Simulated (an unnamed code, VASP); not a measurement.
Two plane-wave programs on TiCo

```
Ti Co
1.0
     2.97369    0.00000    0.00000
     0.00000    2.97369    0.00000
     0.00000    0.00000    2.97369
Ti Co
1 1
Cartesian
  0.0000 0.0000 0.0000
  1.4868 1.4868 1.4868
```

Alike in both runs: functional PBE; k mesh 6 × 6 × 6; occupations gaussian, width 0.1 eV; collinear spin.

The unnamed code relaxed the structure, and its values are those at the end. VASP's run is a single point on that final structure, the one shown.

|  | VASP | unnamed code |
| --- | --- | --- |
| version | VASP 6.6.1 | unnamed code |
| potentials or method | VASP PAW PBE potentials, release 64 (Ti_sv, Co) | scalar-relativistic, plane waves, PAW |
| plane-wave cutoff (eV) | 520 | 420 |
| valence electrons in the cell | 21 | 29 |

The unnamed code gave:

```
gap on the k mesh at the Fermi level (eV)                     : none
pressure (GPa)                                                : 0.3
net moment per atom (μB)                                      : 0.19
size of the moment on the site where the two differ most (μB) : 0.52
```

Problem. Estimate VASP's values.

Solution. gap on the k mesh at the Fermi level (eV): none; pressure (GPa): -0.2; net moment per atom (μB): 0.18; size of the moment on the site where the two differ most (μB): 0.49.

Site moments also hang on the region over which each program counts them. A gap of «none» marks a metal or a gap that the smearing closes. The functional is the same, so the differences come from potentials, cutoffs and numerics. The two sets of potentials don't hold the same shells in valence.
